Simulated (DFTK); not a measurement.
Sb under changes of volume

One of the cells (30.206 Å³/atom); the others are scaled copies at fixed shape and fractional positions:

```
Sb
1.0
     2.15420    1.24373    3.75800
    -2.15420    1.24373    3.75800
     0.00000   -2.48746    3.75800
Sb
2
Direct
  0.76651 0.76651 0.76651
  0.23349 0.23349 0.23349
```

```yaml
Program: DFTK 0.8.2
Functional: RPBE
Potentials_or_basis: cp2k.nc.sr.pbe.v0_1.largecore.gth (PBE, GTH)
Cutoff: 735 eV
k_mesh: 6 × 6 × 6
Occupations: fermi-dirac, width 0.05 eV
Spin: no spin polarisation
```

```tsv
volume (Å³/atom)	energy over the lowest point (meV/atom)	pressure (GPa)	largest force (eV/Å)
28.393	87.08	8.1	0.453
28.998	?	?	?
29.602	38.32	5.0	0.200
30.206	21.98	3.7	0.088
30.810	10.41	2.5	0.015
31.414	3.22	1.4	0.109
32.018	0.00	0.4	0.195
```

**Question.** What does the run at 28.998 Å³/atom give?

**Answer.** Energy over the lowest point 59.83 meV/atom; pressure 6.4 GPa; largest force 0.323 eV/Å.

Worked out: A Birch-Murnaghan fit of order 3 (a polynomial in V^(-2/3)) to the other rows has its minimum at 32.24 Å³/atom, just outside them, with B0 = V·E''(V) = 50 GPa and B' = 3.6 at fixed shape and positions, which overstates the stiffness. It gives 59.84 meV/atom at 28.998 Å³/atom, against the run's 59.83, and -dE/dV = 6.4 GPa, against 6.4.

Energies are extrapolated to zero smearing.

Caveats: the minimum lies near or beyond the end of the volumes run; GTH potentials come without recommended cutoffs, and this one wasn't checked for convergence; the potentials were made for another functional, which shifts forces and pressure.

Run times: 7 timed runs behind this (RPBE single point; inputs of 2 atoms) needed 52 to 56 s of wall time each (median 53 s), on one thread of AMD EPYC 7R43 (Zen 3). Launch command: `julia --threads=1 run.jl`. The hosts were shared with other jobs.
